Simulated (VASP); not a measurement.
# SrAl4 (I4/mmm) in VASP: single point with PBE

Aim: the single point of SrAl4 with PBE.

Program: VASP 6.6.1. These are calculated values, not measurements. Logs are shortened: lines on timing, memory, paths and dates and some standing lists are left out, and cuts for length are marked.

## Step 1: The structure

The structure is tetragonal, space group I4/mmm (No. 139). Conventional cell: a = 4.444 Å, b = 4.444 Å, c = 11.210 Å, α = 90.00°, β = 90.00°, γ = 90.00°. Sr (site symmetry 4/mmm) has 16 Al at 3.41 to 3.58 Å as nearest neighbours. Al (site symmetry -4m2) has 4 Al at 2.68 Å as nearest neighbours. Around Al (site symmetry 4mm) lie 5 Al at 2.62 to 2.68 Å.

The cell is a database's computed one.

## Step 2: Single point, PBE

INCAR

```
  ALGO = Normal
  EDIFF = 1E-7
  ENCUT = 520
  GGA = PE
  ISIF = 2
  ISMEAR = 0
  LASPH = T
  LCHARG = T
  LELF = T
  LREAL = F
  LVHAR = T
  LWAVE = F
  NBANDS = 19
  NELM = 100
  PREC = Accurate
  SIGMA = 0.1
```

KPOINTS

```
k-points
0
Gamma
  6 6 6
```

POSCAR

```
SrAl4
1.0
   -2.2221078900      2.2221078900      5.6050386400
    2.2221078900     -2.2221078900      5.6050386400
    2.2221078900      2.2221078900     -5.6050386400
Sr Al
1 4
Direct
    0.0000000000      0.0000000000      0.0000000000
    0.2500000000      0.7500000000      0.5000000000
    0.7500000000      0.2500000000      0.5000000000
    0.3829601400      0.3829601400      0.0000000000
    0.6170398600      0.6170398600      0.0000000000
```

Potentials or basis: VASP PAW PBE potentials, release 64 (Sr_sv, Al).

Started as:

```sh
$ cat potpaw_PBE.64/Sr_sv/POTCAR potpaw_PBE.64/Al/POTCAR > POTCAR
$ mpirun -np 1 vasp_std > vasp.out
```

OUTCAR:

```text
EDIFF = 1E-7
   ENCUT = 520
   GGA = PE
   ISIF = 2
   ISMEAR = 0
   LASPH = T
   LREAL = F
   NELM = 100
   PREC = Accurate

 ion  position               nearest neighbor table
   1  0.000  0.000  0.000-   5 3.41   5 3.41   5 3.41   4 3.41   5 3.41   4 3.41   4 3.41   4 3.41
                             2 3.58   3 3.58   3 3.58   2 3.58   3 3.58   2 3.58   2 3.58   3 3.58
   2  0.250  0.750  0.500-   4 2.68   5 2.68   4 2.68   5 2.68   3 3.14   3 3.14   3 3.14   3 3.14
                             1 3.58   1 3.58   1 3.58   1 3.58
   3  0.750  0.250  0.500-   4 2.68   5 2.68   4 2.68   5 2.68   2 3.14   2 3.14   2 3.14   2 3.14
                             1 3.58   1 3.58   1 3.58   1 3.58
   4  0.383  0.383  0.000-   5 2.62   3 2.68   2 2.68   2 2.68   3 2.68   1 3.41   1 3.41   1 3.41
                             1 3.41
   5  0.617  0.617  0.000-   4 2.62   3 2.68   2 2.68   2 2.68   3 2.68   1 3.41   1 3.41   1 3.41
                             1 3.41

  LATTYP: Found a body centered tetragonal cell.
 ALAT       =     4.4442157800
 C/A-ratio  =     2.5223971641

  Lattice vectors:

 A1 = (  -2.2221078900,   2.2221078900,   5.6050386400)
 A2 = (   2.2221078900,  -2.2221078900,   5.6050386400)
 A3 = (   2.2221078900,   2.2221078900,  -5.6050386400)

Analysis of symmetry for initial positions (statically):
=====================================================================
 Subroutine PRICEL returns:
 Original cell was already a primitive cell.

 Routine SETGRP: Setting up the symmetry group for a
 body centered tetragonal supercell.

 Subroutine GETGRP returns: Found 16 space group operations
 (whereof 16 operations were pure point group operations)
 out of a pool of 16 trial point group operations.

The static configuration has the point symmetry D_4h.

Analysis of symmetry for dynamics (positions and initial velocities):
=====================================================================
 Subroutine PRICEL returns:
 Original cell was already a primitive cell.

 Routine SETGRP: Setting up the symmetry group for a
 body centered tetragonal supercell.

 Subroutine GETGRP returns: Found 16 space group operations
 (whereof 16 operations were pure point group operations)
 out of a pool of 16 trial point group operations.

The dynamic configuration has the point symmetry D_4h.

 Subroutine INISYM returns: Found 16 space group operations
 (whereof 16 operations are pure point group operations),
 and found     1 'primitive' translations

----------------------------------------------------------------------------------------

                                     Primitive cell

  volume of cell :     110.7054

  direct lattice vectors                    reciprocal lattice vectors
    -2.222107890  2.222107890  5.605038640     0.000000000  0.225011577  0.089205451
     2.222107890 -2.222107890  5.605038640     0.225011577  0.000000000  0.089205451
     2.222107890  2.222107890 -5.605038640     0.225011577  0.225011577  0.000000000

  length of vectors
     6.425883994  6.425883994  6.425883994     0.242049214  0.242049214  0.318214424

  position of ions in fractional coordinates (direct lattice)
     0.000000000  0.000000000  0.000000000
     0.250000000  0.750000000  0.500000000
     0.750000000  0.250000000  0.500000000
     0.382960140  0.382960140  0.000000000
     0.617039860  0.617039860  0.000000000

  ion indices of the primitive-cell ions
   primitive index   ion index
                 1           1
                 2           2
                 3           3
                 4           4
                 5           5

----------------------------------------------------------------------------------------

 KPOINTS: k-points

Automatic generation of k-mesh.
 Grid dimensions read from file:
 generate k-points for:    6    6    6

 Generating k-lattice:

  Cartesian coordinates                     Fractional coordinates (reciprocal lattice)
     0.000000000  0.037501929  0.014867575     0.166666667  0.000000000  0.000000000
     0.037501929  0.000000000  0.014867575     0.000000000  0.166666667  0.000000000
     0.037501929  0.037501929  0.000000000     0.000000000  0.000000000  0.166666667

  Length of vectors
     0.040341536  0.040341536  0.053035737

  Shift w.r.t. Gamma in fractional coordinates (k-lattice)
     0.000000000  0.000000000  0.000000000

 Subroutine IBZKPT returns following result:
 ===========================================

 Found     30 irreducible k-points:

 Following reciprocal coordinates:
            Coordinates               Weight
  0.000000  0.000000  0.000000      1.000000
  0.166667  0.000000 -0.000000      8.000000
  0.333333  0.000000  0.000000      8.000000
  0.500000  0.000000  0.000000      4.000000
  0.166667  0.166667  0.000000      8.000000
  0.333333  0.166667  0.000000     16.000000
[... 16 lines left out ...]
 -0.333333 -0.333333  0.166667      8.000000
 -0.166667 -0.333333  0.166667      8.000000
 [... further k-points ...]
   k-points           NKPTS =     30   k-points in BZ     NKDIM =     30   number of bands    NBANDS=     19
   number of dos      NEDOS =    301   number of ions     NIONS =      5
   total plane-waves  NPLWV = 110592
   dimension x,y,z NGX =    48 NGY =   48 NGZ =   48
   dimension x,y,z NGXF=    96 NGYF=   96 NGZF=   96
   ions per type =               1   4
   NGX,Y,Z   is equivalent  to a cutoff of  12.42, 12.42, 12.42 a.u.
   NGXF,Y,Z  is equivalent  to a cutoff of  24.84, 24.84, 24.84 a.u.
 SYSTEM =  unknown system
   PREC   = accura    normal or accurate (medium, high low for compatibility)
   ISTART =      0    job   : 0-new  1-cont  2-samecut
   ICHARG =      2    charge: 1-file 2-atom 10-const
   ISPIN  =      1    spin polarized calculation?
   LNONCOLLINEAR =      F non collinear calculations
   LSORBIT =      F    spin-orbit coupling
   LASPH  =      T    aspherical Exc in radial PAW
   ENCUT  =  520.0 eV  38.22 Ry    6.18 a.u.  11.95 11.95 11.95*2*pi/ulx,y,z
   NELM   =    100;   NELMIN=  2; NELMDL= -5     # of ELM steps
   EDIFF  = 0.1E-06   stopping-criterion for ELM
   LREAL  =      F    real-space projection
   EDIFFG = 0.1E-05   stopping-criterion for IOM
   NSW    =      0    number of steps for IOM
   IBRION =     -1    ionic relax: 0-MD 1-quasi-New 2-CG
   NFREE  =      0    steps in history (QN), initial steepest desc. (CG)
   ISIF   =      2    stress and relaxation
   ISYM   =      2    0-nonsym 1-usesym 2-fastsym
   POTIM  = 0.5000    time-step for ionic-motion
   TEBEG  =    0.0;   TEEND  =   0.0 temperature during run
   PSTRESS=    0.0 pullay stress
   NELECT =      22.0000    total number of electrons
   NUPDOWN=      -1.0000    fix difference up-down
   EMIN   =  10.00;   EMAX   =-10.00  energy-range for DOS
   EFERMI =   0.00;   METHOD = LEGACY
   ISMEAR =     0;   SIGMA  =   0.10  broadening in eV -4-tet -1-fermi 0-gaus
   EFERMI_NEDOS =   21; number of points for ismear=-14 and -15
   IALGO  =     38    algorithm
   IMIX   =      4    mixing-type and parameters
     AMIX     =   0.40;   BMIX     =  1.00
     AMIX_MAG =   1.60;   BMIX_MAG =  1.00
  volume/ion in A,a.u.               =      22.14       149.42
  Fermi-wavevector in a.u.,A,eV,Ry     =   0.955343  1.805337 12.417775  0.912681
  Thomas-Fermi vector in A             =   2.084172
   LORBIT       =      0    0 simple, 1 ext, 2 COOP (PROOUT), +10 PAW based schemes
   GGA     = PE    functional components
   LHFCALC =     F    Hartree Fock is set to
   AEXX    =    0.0000 exact exchange contribution
   IVDW    =     0    specifies the selected vdW correction
   LEPSILON=     F    determine dielectric tensor
   LRPA    =     F    only Hartree local field effects (RPA)
 non-spin polarized calculation
 Gauss-broadening in eV      SIGMA  =   0.10
  energy-cutoff  :      520.00
  volume of cell :      110.71
 maximum number of plane-waves:      3020
   NGX = 23   NGY = 23   NGZ = 23

 number of electron      22.0000000 magnetization

 Free energy of the ion-electron system (eV)
  ---------------------------------------------------
  ext. energy  EPLUGINS =         0.00000000
  ---------------------------------------------------
  free energy    TOTEN  =       -17.78161392 eV

  energy without entropy =      -17.77390117  energy(sigma->0) =      -17.77775754

 E-fermi :   5.4155     XC(G=0):  -9.3762

 val. band max:        5.3784471570   @ k =   0.3333   0.3333   0.1667
 cond. band min:       5.4192359635   @ k =   0.5000   0.0000   0.0000
 fundamental gap:      0.0407888065
 Fermi energy:         5.4154637230

 k-point     1 :       0.0000    0.0000    0.0000
  band No.  band energies     occupation
      1     -30.1022      2.00000
      2     -12.1920      2.00000
      3     -12.1254      2.00000
      4     -12.1254      2.00000
      5      -3.8595      2.00000
      6       0.8677      2.00000
[... 11 lines left out ...]
     18      10.2799      0.00000
     19      10.2799      0.00000

 k-point     2 :       0.1667    0.0000   -0.0000
  band No.  band energies     occupation
      1     -30.1014      2.00000
      2     -12.1898      2.00000
      3     -12.1515      2.00000
      4     -12.1229      2.00000
      5      -3.6161      2.00000
      6       0.3499      2.00000
[... 11 lines left out ...]
     18       9.7121      0.00000
     19       9.9218      0.00000

 k-point     3 :       0.3333    0.0000    0.0000
  band No.  band energies     occupation
      1     -30.0997      2.00000
      2     -12.2030      2.00000
      3     -12.1849      2.00000
      4     -12.1178      2.00000
      5      -2.9230      2.00000
      6      -0.6204      2.00000
[... 434 lines left out ...]
      1     -30.1005      2.00000
      2     -12.1932      2.00000
      3     -12.1504      2.00000
      4     -12.1466      2.00000
      5      -3.0658      2.00000
      6      -0.8534      2.00000
[... 11 lines left out ...]
     18       9.0662      0.00000
     19       9.9137      0.00000

 k-point    24 :      -0.1667   -0.3333    0.1667
  band No.  band energies     occupation
      1     -30.1013      2.00000
      2     -12.1945      2.00000
      3     -12.1516      2.00000
      4     -12.1231      2.00000
      5      -3.4090      2.00000
      6      -0.5918      2.00000
[... 11 lines left out ...]
     18       9.2422      0.00000
     19       9.7693      0.00000

 [... further k-points ...]

------------------------ aborting loop because EDIFF is reached ----------------------------------------

  FORCE on cell =-STRESS in cart. coord.  units (eV):
  Direction    XX          YY          ZZ          XY          YZ          ZX
  --------------------------------------------------------------------------------------
  -------------------------------------------------------------------------------------
  Total        0.3067689      0.3067689      0.6825509      0.0000000      0.0000000      0.0000000
  in kB        4.4396938      4.4396938      9.8781762      0.0000000      0.0000000      0.0000000
  external PRESSURE =       6.2525213 kB  Pullay stress =       0.0000000 kB

 VOLUME and BASIS-vectors are now :
 -----------------------------------------------------------------------------
  energy-cutoff  :      520.00
  volume of cell :      110.71
      direct lattice vectors                 reciprocal lattice vectors
    -2.222107890  2.222107890  5.605038640     0.000000000  0.225011577  0.089205451
     2.222107890 -2.222107890  5.605038640     0.225011577  0.000000000  0.089205451
     2.222107890  2.222107890 -5.605038640     0.225011577  0.225011577  0.000000000

 POSITION                                       TOTAL-FORCE (eV/Angst)
 -----------------------------------------------------------------------------------
      0.00000      0.00000      0.00000        -0.000000     -0.000000     -0.000000
      2.22211      0.00000      2.80252        -0.000000     -0.000000     -0.000000
      0.00000      2.22211      2.80252        -0.000000     -0.000000     -0.000000
      0.00000      0.00000      4.29301         0.000000      0.000000      0.075722
      0.00000      0.00000      6.91706        -0.000000     -0.000000     -0.075722
 -----------------------------------------------------------------------------------
    total drift:                                0.000000     -0.000000     -0.000000

  FREE ENERGIE OF THE ION-ELECTRON SYSTEM (eV)
  ---------------------------------------------------
  free  energy   TOTEN  =       -17.7816139157 eV

  energy  without entropy=      -17.7739011703  energy(sigma->0) =      -17.77775754
```

Wall time 75 s (1 thread of Intel Xeon Platinum 8488C (Sapphire Rapids), shared host); peak memory 0.34 GiB.

Results:

| Item | Value |
| --- | --- |
| Free energy | -17.7816 eV |
| Pressure | 0.6 GPa |
| Largest force | 0.076 eV/Å |
| Band gap on the k mesh | none (metal or under the smearing width) |

Forces in eV/Å, atoms in the order of the input:
```
Sr   0.000  0.000  0.000
Al   0.000  0.000  0.000
Al   0.000  0.000  0.000
Al   0.000  0.000  0.076
Al   0.000  0.000 -0.076
```

Levels at points of the mesh, in eV from the Fermi level:
| k point | band 9 | band 10 | band 11 | band 12 | band 13 | band 14 |
| --- | --- | --- | --- | --- | --- | --- |
| (0.00, 0.00, 0.00) | -2.24 | -1.38 | -0.28 | 0.45 | 0.45 | 0.52 |
| (0.50, 0.00, 0.00) | -1.25 | -0.60 | -0.42 | 0.00 | 0.92 | 1.08 |
| (0.50, 0.50, 0.00) | -3.09 | -2.29 | -1.83 | 0.69 | 1.40 | 1.45 |
| (0.50, 0.50, 0.50) | -2.05 | -0.51 | -0.33 | 1.07 | 1.07 | 1.82 |
